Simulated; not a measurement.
Relaxed sheet of HfSeS, cell area A = 11.699 Å²:

```yaml
crystal:
  lattice:
    - [3.67538, 0.00000, 0.00000]
    - [-1.83769, 3.18297, 0.00000]
    - [0.00000, 0.00000, 32.07956]
  periodic: [true, true, false]
  atoms:
    - { symbol: S, position: [0.33333, 0.66667, 0.45271] }
    - { symbol: Hf, position: [0.66667, 0.33333, 0.49638] }
    - { symbol: Se, position: [0.00000, 0.00000, 0.54734] }
```

The calculation used DFT PBE+D3(BJ), scalar-relativistic, plane waves, PAW. Plane waves to 420 eV, a k mesh through Γ of 9×9×1 on the computed 3-atom cell and Gaussian smearing (0.02 eV); no spin polarisation. No periodic images along c.

Under strain along y with x held, atoms relaxed, stress positive in compression; ΔE is the free energy at this smearing, of which the stress is the derivative:

| strain (%) | σxx (N/m) | σyy (N/m) | ΔE (meV/cell) | thickness (Å) |
| --- | --- | --- | --- | --- |
| -2 | 0.331 | 1.611 | 11.61 | 3.068 |
| +2 | -0.263 | -1.476 | 10.92 | 3.004 |

Question: Which in-plane elastic constants follow from the stresses?

Answer: Central differences over Δε = 0.04 give C22 = 77.2 N/m from the stress along the strain and C12 = 14.9 N/m from the stress across it. The sheet is hexagonal, so C22 = C11: Poisson's ratio is C12/C11 = 0.19, Young's modulus (C11² − C12²)/C11 = 74 N/m and the shear modulus (C11 − C12)/2 = 31.2 N/m.

Question: Do the energies agree?

Answer: The second difference [ΔE(−ε) + ΔE(+ε)]/(A·ε²) = (11.61 + 10.92) meV/(11.699 Å² × 0.0004) × 16.02 N/m per eV/Å² = 77.1 N/m should equal C22 = 77.2 N/m; they differ by 0.1 %, so the two routes agree. The stress in compression and in tension differ in size because of the third-order constants.

Question: The unstrained thickness between the outer atoms is 3.036 Å. How does it respond?

Answer: d ln t/dε = (3.004 − 3.068)/(3.036 × 0.04) = -0.53: the sheet thins as it is stretched, as its bonds turn towards the plane.

Wall time of the runs with 3 atoms in the input, where recorded: PBE+D3(BJ) cell relaxation (2 runs), 13 to 46 s each on 2 to 4 threads; PBE+D3(BJ) relaxation (3 runs), 78 s to 1.8 min each on 2 threads. They ran on Arm Neoverse V1 (where recorded). Launch command of the longest: `dft run input.yaml --threads 2 --pin off --max-ram 6144MiB --backend cpu --events-out ev --progress --plain --runs-dir out`. Each time covers all that its run computed. Some hosts were shared, and the program was a development build.
